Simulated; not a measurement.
Cu3Pd:

```xyz
4
Lattice="3.6970 0.0000 0.0000 0.0000 3.6970 0.0000 0.0000 0.0000 3.6590" Properties=species:S:1:pos:R:3 pbc="T T T"
Pd    0.0000    0.0000    0.0000
Cu    1.8485    1.8485    0.0000
Cu    1.8485    0.0000    1.8295
Cu    0.0000    1.8485    1.8295
```

Base run:

- Program: an electronic-structure code
- Functional: PBEsol
- Potentials or basis: all-electron LAPW, scalar-relativistic
- Cutoff: 272 eV
- Density cutoff: 1086 eV
- Basis error allowed: 0.002 eV/atom
- k mesh: 7 × 7 × 7
- Occupations: fermi-dirac, width 0.05 eV
- Spin: no spin polarisation

Its results: pressure -3.9 GPa.

**Question.** The run is repeated on the same cell with these changes: functional from PBEsol to LDA. What comes out?

**Answer.** Pressure -10.0 GPa.

LDA binds more tightly than PBEsol, so the same cell stands under less pressure.

Not every run made on this cell is shown here.

Wall times with 4 atoms in the input: LDA band structure, 31 s; PBEsol band structure, 32 s. They ran on 2 threads of Arm Neoverse V2. The times give a sense of scale, and aren't a controlled comparison. The hosts were shared, so the times are rough. The program was a development build.
